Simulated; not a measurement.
ZrO2: band structure with PBE

**What was measured.**

From “The Role of Oxygen Vacancies in Phase Transition and the Optical Absorption Properties within Nanocrystalline ZrO2”, 2024, pmc:11173411, for a bulk crystal of ZrO2: band gap 5.83 eV (direct).

The system is ZrO2.

```
Zr O
1.0
     5.14870    0.00000    0.00000
     0.00000    5.20230    0.00000
    -0.84776    0.00000    5.25516
Zr O
4 8
Direct
  0.27620 0.46030 0.70900
  0.72380 0.96030 0.79100
  0.72380 0.53970 0.29100
  0.27620 0.03970 0.20900
  0.06940 0.16850 0.84630
  0.93060 0.66850 0.65370
  0.93060 0.83150 0.15370
  0.06940 0.33150 0.34630
  0.44900 0.74410 0.97920
  0.55100 0.24410 0.52080
  0.55100 0.25590 0.02080
  0.44900 0.75590 0.47920
```

```json
{"Program": "unnamed code", "Task": "band structure", "Functional": "PBE", "Potentials or basis": "JTH PAW", "Cutoff": "1380 eV (not typed: the program's choice for these potentials)", "k mesh": "5 × 5 × 5", "Occupations": "fermi-dirac, width 0.05 eV", "Spin": "no spin polarisation", "Path": "[[\"G\", \"Y\", \"H\", \"C\", \"E\", \"M1\", \"A\", \"X\", \"H1\"], [\"M\", \"D\", \"Z\"], [\"Y\", \"D\"]]", "Points for each segment of the path": "10"}
```

* Pressure: 4.6 GPa
* Largest force: 0.138 eV/Å
* Band gap on the k mesh: 3.69 eV, indirect (least direct gap 3.74 eV)
* Band gap along the path: 3.67 eV, indirect (least direct gap 3.72 eV)

Forces in eV/Å, atoms in the order of the input:
```
Zr  -0.012 -0.111  0.081
Zr   0.012 -0.111 -0.081
Zr   0.012  0.111 -0.081
Zr  -0.012  0.111  0.081
O   -0.049  0.012 -0.073
O    0.049  0.012  0.073
O    0.049 -0.012  0.073
O   -0.049 -0.012 -0.073
O   -0.026 -0.112 -0.034
O    0.026 -0.112  0.034
O    0.026  0.112  0.034
O   -0.026  0.112 -0.034
```

Stress tensor (GPa, compression positive):
```
 4.42  0.00 -0.35
 0.00  4.90  0.00
-0.35  0.00  4.37
```

Levels at the corners of the path, in eV from the valence-band top:
```csv
point,band 46,band 47,band 48,band 49,band 50,band 51
Γ,-0.50,-0.21,0.00,4.03,4.38,4.66
Y,-0.75,-0.46,-0.46,4.26,4.26,4.54
H,-0.72,-0.62,-0.33,3.79,3.96,4.84
C,-0.93,-0.47,-0.47,3.86,3.86,4.90
E,-1.00,-0.69,-0.69,4.10,4.10,4.63
M1,-0.99,-0.67,-0.67,4.11,4.11,4.65
A,-0.93,-0.56,-0.56,4.30,4.30,4.62
X,-0.55,-0.41,-0.07,3.67,4.54,4.58
H1,-0.72,-0.62,-0.33,3.79,3.96,4.84
M,-0.99,-0.67,-0.67,4.11,4.11,4.65
D,-0.88,-0.64,-0.64,4.37,4.37,4.52
Z,-0.82,-0.42,-0.42,4.52,4.52,4.90
Y,-0.75,-0.46,-0.46,4.26,4.26,4.54
D,-0.88,-0.64,-0.64,4.37,4.37,4.52
```

It took 2.4 min on 4 threads of AMD EPYC 7R43 64-Core Processor (Zen 3) (shared host), peak memory 3.6 GiB.

A measured gap of ZrO2 is 5.83 eV (direct; quoted in “The Role of Oxygen Vacancies in Phase Transition and the Optical Absorption Properties within Nanocrystalline ZrO2”, 2024, pmc:11173411); the calculated 3.67 eV misses it by -2.16 eV. Spin-orbit coupling on Zr is left out. The value is that of PBE, without temperature or zero-point motion. Semilocal functionals fall short of measured gaps as a rule.
